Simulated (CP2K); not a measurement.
# Fe (Im-3m) in CP2K: notebook

One crystal, Fe, is run at these levels: LDA; tasks: single point, equation of state.

Everything below comes from runs of CP2K 2026.2. Logs are shortened: lines on timing, memory, paths and dates and some standing lists are left out, and cuts for length are marked.

### 1 The crystal as given

Symmetry: Im-3m, No. 229, cubic system. Conventional cell: a = 2.886 Å, b = 2.886 Å, c = 2.886 Å, α = 90.00°, β = 90.00°, γ = 90.00°. Fe (site symmetry m-3m) has 8 Fe at 2.50 Å as nearest neighbours.

### 2 Single point, LDA, collinear spin, ferromagnetic start, 12.02 Å³/atom

Contents of fe_eos.inp:

```
&GLOBAL
  PROJECT fe_eos
  RUN_TYPE ENERGY_FORCE
  PRINT_LEVEL LOW
&END GLOBAL
&FORCE_EVAL
  METHOD QS
  STRESS_TENSOR ANALYTICAL
  &DFT
    BASIS_SET_FILE_NAME BASIS_MOLOPT_UZH
    POTENTIAL_FILE_NAME GTH_POTENTIALS
    UKS T
    MULTIPLICITY 5
    &MGRID
      CUTOFF 500
      REL_CUTOFF 60
      NGRIDS 5
    &END MGRID
    &QS
      METHOD GPW
      EPS_DEFAULT 1.0E-9
    &END QS
    &KPOINTS
      SCHEME MONKHORST-PACK 13 13 13
      GAMMA_CENTERED T
      SYMMETRY T
      SYMMETRY_BACKEND SPGLIB
    &END KPOINTS
    &SCF
      SCF_GUESS ATOMIC
      EPS_SCF 1.0E-6
      MAX_SCF 150
      ADDED_MOS 11 15
      CHOLESKY OFF
      EPS_EIGVAL 1.0E-7
      &DIAGONALIZATION ON
        ALGORITHM STANDARD
      &END DIAGONALIZATION
      &MIXING ON
        METHOD BROYDEN_MIXING
        ALPHA 0.2
        BETA 1.5
        NBUFFER 10
      &END MIXING
      &SMEAR ON
        METHOD FERMI_DIRAC
        ELECTRONIC_TEMPERATURE 580.23
      &END SMEAR
    &END SCF
    &XC
      &XC_FUNCTIONAL
        &LDA_X
        &END LDA_X
        &LDA_C_PW
        &END LDA_C_PW
      &END XC_FUNCTIONAL
    &END XC
    &PRINT
      &KPOINTS ON
      &END KPOINTS
      &MULLIKEN ON
      &END MULLIKEN
      &MO ON
        ENERGIES T
        OCCUPATION_NUMBERS T
        &EACH
          QS_SCF 0
        &END EACH
        ADD_LAST NUMERIC
      &END MO
    &END PRINT
  &END DFT
  &SUBSYS
    &CELL
      ABC 2.4993493153 2.4993493153 2.4993493153
      ALPHA_BETA_GAMMA 109.4712206360 109.4712206336 109.4712206333
      PERIODIC XYZ
    &END CELL
    &COORD
      Fe  0.0000000000 0.0000000000 0.0000000000
    &END COORD
    &KIND Fe
      BASIS_SET TZVP-MOLOPT-PBE-GTH-q16
      POTENTIAL GTH-PADE-q16
      MAGNETIZATION 3.0
    &END KIND
    &PRINT
      &ATOMIC_COORDINATES ON
      &END ATOMIC_COORDINATES
      &CELL ON
      &END CELL
    &END PRINT
  &END SUBSYS
  &PRINT
    &FORCES ON
    &END FORCES
    &STRESS_TENSOR ON
    &END STRESS_TENSOR
  &END PRINT
&END FORCE_EVAL
```

Potentials or basis: GTH_POTENTIALS Fe GTH-PADE-q16; TZVP-MOLOPT-PBE-GTH basis.

Started as:

```sh
> OMP_NUM_THREADS=2 cp2k.psmp -i fe_eos.inp -o fe_eos.out
```

fe_eos.out:

```text

 CP2K| version string:                                       CP2K version 2026.2
 CP2K| Input file name                                                fe_eos.inp

 GLOBAL| Force Environment number                                              1
 GLOBAL| Basis set file name                                    BASIS_MOLOPT_UZH
 GLOBAL| Potential file name                                      GTH_POTENTIALS
 GLOBAL| MM Potential file name                                     MM_POTENTIAL
 GLOBAL| Coordinate file name                                      __STD_INPUT__
 GLOBAL| Method name                                                        CP2K
 GLOBAL| Project name                                                     fe_eos
 GLOBAL| Run type                                                   ENERGY_FORCE
 GLOBAL| FFT library                                                       FFTW3
[... 5 lines left out ...]
 GLOBAL| Global print level                                                  LOW
 GLOBAL| Total number of message passing processes                             1
 GLOBAL| Number of threads for this process                                    2
 GLOBAL| CPU model name                                                  UNKNOWN

 CELL| Volume [angstrom^3]:                                            12.018741
 CELL| Vector a [angstrom]:       2.499     0.000     0.000   |a| =     2.499349
 CELL| Vector b [angstrom]:      -0.833     2.356     0.000   |b| =     2.499349
 CELL| Vector c [angstrom]:      -0.833    -1.178     2.041   |c| =     2.499349
 CELL| Angle (b,c), alpha [degree]:                                   109.471221
 CELL| Angle (a,c), beta  [degree]:                                   109.471221
 CELL| Angle (a,b), gamma [degree]:                                   109.471221
 CELL| Numerically orthorhombic:                                              NO
 CELL| Periodicity                                                           XYZ

 CELL_REF| Volume [angstrom^3]:                                        12.018741
 CELL_REF| Vector a [angstrom     2.499     0.000     0.000   |a| =     2.499349
 CELL_REF| Vector b [angstrom    -0.833     2.356     0.000   |b| =     2.499349
 CELL_REF| Vector c [angstrom    -0.833    -1.178     2.041   |c| =     2.499349
 CELL_REF| Angle (b,c), alpha [degree]:                               109.471221
 CELL_REF| Angle (a,c), beta  [degree]:                               109.471221
 CELL_REF| Angle (a,b), gamma [degree]:                               109.471221
 CELL_REF| Numerically orthorhombic:                                          NO
 CELL_REF| Periodicity                                                       XYZ

[... 8 lines left out ...]
 TOTAL NUMBERS AND MAXIMUM NUMBERS

  Total number of            - Atomic kinds:                                   1
                             - Atoms:                                          1
                             - Shell sets:                                     1
                             - Shells:                                        11
                             - Primitive Cartesian functions:                  6
                             - Cartesian basis functions:                     41
                             - Spherical basis functions:                     35

  Maximum angular momentum of- Orbital basis functions:                        3
                             - Local part of the GTH pseudopotential:          2
                             - Non-local part of the GTH pseudopotential:      3

 MODULE QUICKSTEP: ATOMIC COORDINATES IN ANGSTROM

   Atom Kind Element         X             Y             Z       Z(eff)     Mass
      1    1 Fe   26      0.000000      0.000000      0.000000  16.0000  55.8450

 SCF PARAMETERS         Density guess:                                    ATOMIC
                        --------------------------------------------------------
                        max_scf:                                             150
                        max_scf_history:                                       0
                        max_diis:                                              4
[... 5 lines left out ...]
                        --------------------------------------------------------
                        level_shift [a.u.]:                             0.000000
                        added MOs                                        11   15
                        --------------------------------------------------------
                        Mixing method:                            BROYDEN_MIXING
[... 11 lines left out ...]
 *******************************************************************************
 BRILLOUIN| K-point scheme                                        Monkhorst-Pack
 BRILLOUIN| K-Point grid                                            13   13   13
[... 36 lines left out ...]

 SCF WAVEFUNCTION OPTIMIZATION

  Step     Update method      Time    Convergence         Total energy    Change
  ------------------------------------------------------------------------------
     1 NoMix/Diag. 0.20E+00   15.2     1.01830212      -123.7339119627 -1.24E+02
     2 Broy./Diag. 0.20E+00   12.6     0.02484238      -124.3887191106 -6.55E-01
     3 Broy./Diag. 0.20E+00   12.7     0.04898301      -123.8912582954  4.97E-01
     4 Broy./Diag. 0.20E+00   13.0     0.01501197      -123.4977402545  3.94E-01
     5 Broy./Diag. 0.20E+00   13.0     0.01033341      -123.5564030111 -5.87E-02
     6 Broy./Diag. 0.20E+00   12.8     0.01310422      -123.5441817488  1.22E-02
     7 Broy./Diag. 0.20E+00   12.1     0.00559924      -123.5571795899 -1.30E-02
     8 Broy./Diag. 0.20E+00   11.9     0.00129167      -123.5510936527  6.09E-03
     9 Broy./Diag. 0.20E+00   12.3     0.00124854      -123.5662423277 -1.51E-02
    10 Broy./Diag. 0.20E+00   12.3     0.00089051      -123.5461235351  2.01E-02
    11 Broy./Diag. 0.20E+00   11.8     0.00064374      -123.5344804667  1.16E-02
    12 Broy./Diag. 0.20E+00   12.8     0.00014812      -123.5361162401 -1.64E-03
    13 Broy./Diag. 0.20E+00   12.7     0.00013304      -123.5337084181  2.41E-03
    14 Broy./Diag. 0.20E+00   12.9     0.00002425      -123.5347657196 -1.06E-03
    15 Broy./Diag. 0.20E+00   13.0     0.00003280      -123.5347701676 -4.45E-06
    16 Broy./Diag. 0.20E+00   13.1     0.00001079      -123.5342519574  5.18E-04
    17 Broy./Diag. 0.20E+00   13.2     0.00000964      -123.5341354641  1.16E-04
    18 Broy./Diag. 0.20E+00   13.1     0.00000478      -123.5341428044 -7.34E-06
    19 Broy./Diag. 0.20E+00   13.1     0.00000166      -123.5341328759  9.93E-06
    20 Broy./Diag. 0.20E+00   12.9     0.00000056      -123.5341184698  1.44E-05

  *** SCF run converged in    20 steps ***

  Electronic density on regular grids:        -15.9999998669        0.0000001331
  Core density on regular grids:               15.9999999962       -0.0000000038
  Total charge density on r-space grids:        0.0000001293
  Total charge density g-space grids:           0.0000001293

  Overlap energy of the core charge distribution:               0.00000000000000
  Self energy of the core charge distribution:               -200.60074081698005
  Core Hamiltonian energy:                                     55.99776694425312
  Hartree energy:                                              34.11405318838927
  Exchange-correlation energy:                                -13.04482931058679
  Electronic entropic energy:                                  -0.00036847355668
  Fermi energy:                                                 0.45010213183044

  Total energy:                                              -123.53411846979972
  Total energy (extrapolated to T->0):                       -123.53393423302138

 MO| ALPHA EIGENVALUES AND OCCUPATION NUMBERS FOR K POINT 1
 MO|
 MO|  Index      Eigenvalue [a.u.]        Eigenvalue [eV]             Occupation
 MO|      1              -2.765325             -75.248331               1.000000
 MO|      2              -1.512390             -41.154224               1.000000
 MO|      3              -1.512390             -41.154224               1.000000
 MO|      4              -1.511322             -41.125171               1.000000
 MO|      5               0.286825               7.804915               1.000000
 MO|      6               0.286825               7.804915               1.000000
[... 366 lines left out ...]
 MO|     20               2.538487              69.075741               0.000000
 MO|     21               2.580457              70.217805               0.000000
 MO| Sum:                                                               6.000000
 MO| E(Fermi):            0.450102 a.u.         12.247902 eV
 MO| Band gap:            0.186561 a.u.          5.076576 eV

 [... the levels of further k-points ...]

  Integrated spin density:                                          2.5086027899
  Integrated absolute spin density:                                 2.5983531378

 !-----------------------------------------------------------------------------!
                     Mulliken Population Analysis

 #  Atom  Element  Kind  Atomic population (alpha,beta) Net charge  Spin moment
       1     Fe       1         9.254301     6.745699     0.000000     2.508603
 # Total charge and spin        9.254301     6.745699     0.000000     2.508603

 !-----------------------------------------------------------------------------!

 ENERGY| Total FORCE_EVAL ( QS ) energy [hartree]           -123.534090524844331

 FORCES| Atomic forces [hartree/bohr]
 FORCES|   Atom     x               y               z               |f|
 FORCES|      1 -6.93282084E-14 -1.24914098E-14 -1.20898551E-14   7.14744738E-14
 FORCES| Sum    -6.93282084E-14 -1.24914098E-14 -1.20898551E-14
 FORCES| Total atomic force                                       7.14744738E-14

 STRESS| Analytical stress tensor [bar]
 STRESS|                        x                   y                   z
 STRESS|      x       -1.89922232440E+05  -1.94354121146E-02  -2.97159896106E-02
 STRESS|      y       -1.94354121146E-02  -1.89922250390E+05  -4.20766055332E-02
 STRESS|      z       -2.97159896106E-02  -4.20766055332E-02  -1.89922241161E+05
 STRESS| 1/3 Trace                                            -1.89922241330E+05
 STRESS| Determinant                                          -6.85058218207E+15

 STRESS| Eigenvectors and eigenvalues of the analytical stress tensor [bar]
 STRESS|                        1                   2                   3
 STRESS| Eigenvalues  -1.89922304603E+05  -1.89922220143E+05  -1.89922199245E+05
 STRESS|      x           0.433073606507      0.801786883731     -0.411807047564
 STRESS|      y           0.644400177672     -0.594859408366     -0.480510869070
 STRESS|      z           0.630234608986      0.057271959583      0.774289519677
```

It took 4.6 min on 2 threads of Arm Neoverse V1, shared host; peak memory 0.32 GiB.

What came out:

| Item | Value |
| --- | --- |
| Free energy | -3361.5336 eV |
| Pressure | -19.0 GPa |
| Net moment | 2.51 μB per cell |
| Absolute moment | 2.60 μB per cell |
| Site moments | Fe +2.51 μB |

Caveat: the basis of atomic orbitals isn't converged, which shifts pressures, moduli and gaps.

### 3 Single point, LDA, collinear spin, ferromagnetic start, 11.78 Å³/atom (volume scaled by 0.98)

Edit fe_eos.inp of step 2 so:

```diff
@@ -13,2 +13,3 @@
     MULTIPLICITY 5
+    WFN_RESTART_FILE_NAME previous-RESTART.kp
     &MGRID
@@ -29,3 +30,3 @@
     &SCF
-      SCF_GUESS ATOMIC
+      SCF_GUESS RESTART
       EPS_SCF 1.0E-6
@@ -74,4 +75,4 @@
     &CELL
-      ABC 2.4993493153 2.4993493153 2.4993493153
-      ALPHA_BETA_GAMMA 109.4712206360 109.4712206336 109.4712206333
+      ABC 2.4825746534 2.4825746534 2.4825746534
+      ALPHA_BETA_GAMMA 109.4712206359 109.4712206331 109.4712206325
       PERIODIC XYZ
```

Potentials or basis: GTH_POTENTIALS Fe GTH-PADE-q16; TZVP-MOLOPT-PBE-GTH basis.

Started as:

```sh
> OMP_NUM_THREADS=2 cp2k.psmp -i fe_eos.inp -o fe_eos.out
```

It took 6.5 min on 2 threads of Arm Neoverse V1, shared host; peak memory 0.32 GiB.

It converged, with:

| Property | Result |
| --- | --- |
| Free energy | -3361.5611 eV |
| Pressure | -17.7 GPa |
| Net moment | 2.42 μB per cell |
| Absolute moment | 2.51 μB per cell |
| Site moments | Fe +2.42 μB |

Caveat: the basis of atomic orbitals isn't converged, which shifts pressures, moduli and gaps.

### 4 Single point, LDA, collinear spin, ferromagnetic start, 12.26 Å³/atom (volume scaled by 1.02)

Edit fe_eos.inp of step 3 so:

```diff
@@ -75,4 +75,4 @@
     &CELL
-      ABC 2.4825746534 2.4825746534 2.4825746534
-      ALPHA_BETA_GAMMA 109.4712206359 109.4712206331 109.4712206325
+      ABC 2.5159017799 2.5159017800 2.5159017799
+      ALPHA_BETA_GAMMA 109.4712206349 109.4712206334 109.4712206332
       PERIODIC XYZ
```

Started as:

```sh
> OMP_NUM_THREADS=2 cp2k.psmp -i fe_eos.inp -o fe_eos.out
```

Wall time 8.4 min (2 threads of Arm Neoverse V1, shared host); peak memory 0.32 GiB.

It converged, with:

```yaml
Free_energy: -3361.5041 eV
Pressure: -20.4 GPa
Net_moment: 2.58 μB per cell
Absolute_moment: 2.67 μB per cell
Site_moments: Fe +2.58 μB
```

Caveat: the basis of atomic orbitals isn't converged, which shifts pressures, moduli and gaps.

### 5 Single point, LDA, collinear spin, ferromagnetic start, 11.54 Å³/atom (volume scaled by 0.96)

Edit fe_eos.inp of step 4 so:

```diff
@@ -75,4 +75,4 @@
     &CELL
-      ABC 2.5159017799 2.5159017800 2.5159017799
-      ALPHA_BETA_GAMMA 109.4712206349 109.4712206334 109.4712206332
+      ABC 2.4655701837 2.4655701838 2.4655701838
+      ALPHA_BETA_GAMMA 109.4712206361 109.4712206337 109.4712206333
       PERIODIC XYZ
```

Started as:

```sh
> OMP_NUM_THREADS=2 cp2k.psmp -i fe_eos.inp -o fe_eos.out
```

Run time: 5.5 min. Hardware: 2 threads of Arm Neoverse V1, shared host; peak memory 0.32 GiB.

The run converged. Its results:

* Free energy: -3361.5862 eV
* Pressure: -15.5 GPa
* Net moment: 2.35 μB per cell
* Absolute moment: 2.44 μB per cell
* Site moments: Fe +2.35 μB

Caveat: the basis of atomic orbitals isn't converged, which shifts pressures, moduli and gaps.

### 6 Single point, LDA, collinear spin, ferromagnetic start, 12.50 Å³/atom (volume scaled by 1.04)

Edit fe_eos.inp of step 5 so:

```diff
@@ -75,4 +75,4 @@
     &CELL
-      ABC 2.4655701837 2.4655701838 2.4655701838
-      ALPHA_BETA_GAMMA 109.4712206361 109.4712206337 109.4712206333
+      ABC 2.5322392622 2.5322392622 2.5322392622
+      ALPHA_BETA_GAMMA 109.4712206374 109.4712206326 109.4712206327
       PERIODIC XYZ
```

Potentials or basis: GTH_POTENTIALS Fe GTH-PADE-q16; TZVP-MOLOPT-PBE-GTH basis.

Started as:

```sh
> OMP_NUM_THREADS=2 cp2k.psmp -i fe_eos.inp -o fe_eos.out
```

Run time: 5.3 min. Hardware: 2 threads of Arm Neoverse V1, shared host; peak memory 0.32 GiB.

The run converged. Its results:

* Free energy: -3361.4721 eV
* Pressure: -22.2 GPa
* Net moment: 2.62 μB per cell
* Absolute moment: 2.72 μB per cell
* Site moments: Fe +2.62 μB

Caveat: the basis of atomic orbitals isn't converged, which shifts pressures, moduli and gaps.

### 7 Single point, LDA, collinear spin, ferromagnetic start, 11.30 Å³/atom (volume scaled by 0.94)

Edit fe_eos.inp of step 6 so:

```diff
@@ -75,4 +75,4 @@
     &CELL
-      ABC 2.5322392622 2.5322392622 2.5322392622
-      ALPHA_BETA_GAMMA 109.4712206374 109.4712206326 109.4712206327
+      ABC 2.4483278701 2.4483278701 2.4483278701
+      ALPHA_BETA_GAMMA 109.4712206366 109.4712206337 109.4712206337
       PERIODIC XYZ
```

Started as:

```sh
> OMP_NUM_THREADS=2 cp2k.psmp -i fe_eos.inp -o fe_eos.out
```

Run time: 12 min. Hardware: 2 threads of Arm Neoverse V1, shared host; peak memory 0.32 GiB.

Results (log left out):

```yaml
Free_energy: -3361.6076 eV
Pressure: -13.0 GPa
Net_moment: 2.27 μB per cell
Absolute_moment: 2.36 μB per cell
Site_moments: Fe +2.27 μB
```

Caveat: the basis of atomic orbitals isn't converged, which shifts pressures, moduli and gaps.

### 8 Single point, LDA, collinear spin, ferromagnetic start, 12.74 Å³/atom (volume scaled by 1.06)

Edit fe_eos.inp of step 7 so:

```diff
@@ -75,4 +75,4 @@
     &CELL
-      ABC 2.4483278701 2.4483278701 2.4483278701
-      ALPHA_BETA_GAMMA 109.4712206366 109.4712206337 109.4712206337
+      ABC 2.5483686096 2.5483686097 2.5483686096
+      ALPHA_BETA_GAMMA 109.4712206346 109.4712206344 109.4712206339
       PERIODIC XYZ
```

Started as:

```sh
> OMP_NUM_THREADS=2 cp2k.psmp -i fe_eos.inp -o fe_eos.out
```

Run time: 7.9 min. Hardware: 2 threads of Arm Neoverse V1, shared host; peak memory 0.31 GiB.

Results (log left out):

```yaml
Free_energy: -3361.4373 eV
Pressure: -24.2 GPa
Net_moment: 2.64 μB per cell
Absolute_moment: 2.74 μB per cell
Site_moments: Fe +2.64 μB
```

Caveat: the basis of atomic orbitals isn't converged, which shifts pressures, moduli and gaps.

### 9 Equation of state, LDA, collinear spin, ferromagnetic start

Potentials or basis: GTH_POTENTIALS Fe GTH-PADE-q16; TZVP-MOLOPT-PBE-GTH basis.

No new run: the results of the series are fitted here.

What came out:

| Property | Result |
| --- | --- |
| Equilibrium volume | outside the volumes run |

Energy against volume, from the lowest point:
| volume (Å³/atom) | energy (meV/atom) |
| --- | --- |
| 11.298 | 0.00 |
| 11.538 | 21.41 |
| 11.778 | 46.44 |
| 12.019 | 74.01 |
| 12.259 | 103.52 |
| 12.499 | 135.45 |
| 12.740 | 170.23 |

Caveat: the basis of atomic orbitals isn't converged, which shifts pressures, moduli and gaps.
